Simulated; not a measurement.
# What is wrong with this input? (Ga$_{2}$AsP)

The input below was meant for crystalline Ga$_{2}$AsP, with PBEsol, plane waves and PAW.

```yaml
crystal:
  lattice:
    - [1.965109438, 1.134556463, 6.4172648725]
    - [-1.965109438, 1.134556463, 6.4172648725]
    - [0.0, -2.2691129261, 6.4172648725]
  atoms:
    - { symbol: Ga, position: [0.9975557, 0.9975557, 0.9975557] }
    - { symbol: Ga, position: [0.50249104, 0.50249104, 0.50249104] }
    - { symbol: P, position: [0.62501978, 0.62501978, 0.62501978] }
    - { symbol: As, position: [0.12493347, 0.12493347, 0.12493347] }
basis:
  ecutwfc: 420
kpoints:
  mp_grid: { grid: [12, 12, 12] }
hamiltonian:
  xc: pbesol
scf:
  occupations: { method: gaussian, width: 0.02 }
  max_iter: 12
  convergence: { dr2_threshold: "1e-19 eV" }
output:
  forces: true
  stress: true
  eigenvalues: true
```

Command:

```bash
dft run input.yaml --threads 1 --pin off --max-ram 2560MiB --backend cpu --events-out ev --progress --plain --runs-dir out
```

Output, shortened (HF is the Harris–Foulkes energy, dr2 the density residual in eV):

```text
basis.fft_grid_basis auto: the FFT boxes are laid along the combinations [[1, 0, -1], [0, 1, -1], [0, 0, 1]] of the cell's own vectors, 3.930, 3.930 and 6.807 Å long. The dense box has 27×27×48 points. Along the cell's own vectors, as sized, it would have 48×48×48, 3.16 times as many. Of the 6 symmetry operations that the crystal satisfies within crystal.symmetry.tolerance (time reversal apart …
Pseudopotential: Ga, paw, valence charge 13, recommended cutoff 420 eV (normal)
Pseudopotential: P, paw, valence charge 5, recommended cutoff 420 eV (normal)
Pseudopotential: As, paw, valence charge 15, recommended cutoff 420 eV (normal)
Crystal: 4 atoms, lattice volume = 85.845 Å³
Basis set: ecut = 420 eV, 1701 PW (Γ), FFT grids on a1−a3, a2−a3, a3, exchange–correlation on 54×54×96 points (8 copies of the dense FFT grid, shifted against one another)
Bands: 28, of which v1, the nominal top of the filled ones, is band 23 counted from 1 (22 counted from 0)
Symmetry: 6 space group operations
Space group: R3m (ITA 160), of the structure as read, at distance tolerance 4.4e-5 Å
k-points: 189 of 1728 (time reversal used)
PAW frozen core: Ga, regenerated for the run's functional, and the local potential with it (the file was generated under x = pbe(κ = 0.804, μ = 0.2195), c = pbe(β = 0.0667))
PAW frozen core: P, regenerated for the run's functional, and the local potential with it (the file was generated under x = pbe(κ = 0.804, μ = 0.2195), c = pbe(β = 0.0667))
PAW frozen core: As, regenerated for the run's functional, and the local potential with it (the file was generated under x = pbe(κ = 0.804, μ = 0.2195), c = pbe(β = 0.0667))
Initial density: superposition of atomic densities, corrected by the library's trained network
SCF iter   1: HF=-13040.887701 eV  Δρ=4.10e-3  dr2=2.52e-2
SCF iter   2: HF=-13040.878876 eV  Δρ=2.02e-3  dr2=5.13e-3
SCF iter   3: HF=-13040.878164 eV  Δρ=7.35e-4  dr2=5.32e-4
automatic band count: iteration 3 solves 27 bands in place of 28: the levels show a gap, and the empty bands left out lie too high to hold charge; the band table lists the bands solved (type scf.n_extra_bands for more)
SCF iter   4: HF=-13040.878046 eV  Δρ=3.25e-4  dr2=1.58e-4
   ...
SCF iter  10: HF=-13040.878089 eV  Δρ=3.68e-7  dr2=1.07e-10
SCF iter  11: HF=-13040.878089 eV  Δρ=1.12e-7  dr2=1.48e-11
SCF iter  12: HF=-13040.878089 eV  Δρ=3.94e-8  dr2=2.14e-12
automatic band count: iteration 12 solves 28 bands in place of 27: the SCF can't look for a level among the bands left out, or has no iteration left to take one in, so it keeps every band
Error: did not converge after 12 iterations: dr2 = 2.14e-12 (threshold 1.00e-19), under the density mixer `msr1`, which `scf.mixing.algorithm: auto` chose by the deck's other keys (type `scf.mixing.algorithm: msr1` to keep it); raise `scf.max_iter`, which need not help a stalled SCF …
```

Question: Name the fault and the cure.

Answer: The fault is an SCF threshold too tight for the iterations allowed. The residual can't fall so far within the iterations allowed. The cure is the default threshold.

The change to the input:

```diff
 scf:
-  max_iter: 12
-  convergence: { dr2_threshold: "1e-19 eV" }
```

The mended run converges, with a pressure of -0.40 GPa, a largest force of 0.025 eV/Å, a gap on the mesh of 0.93 eV.

The mended run took 46 s on 1 thread of Intel(R) Xeon(R) Platinum 8488C (Sapphire Rapids) (shared host), peak memory 0.63 GiB.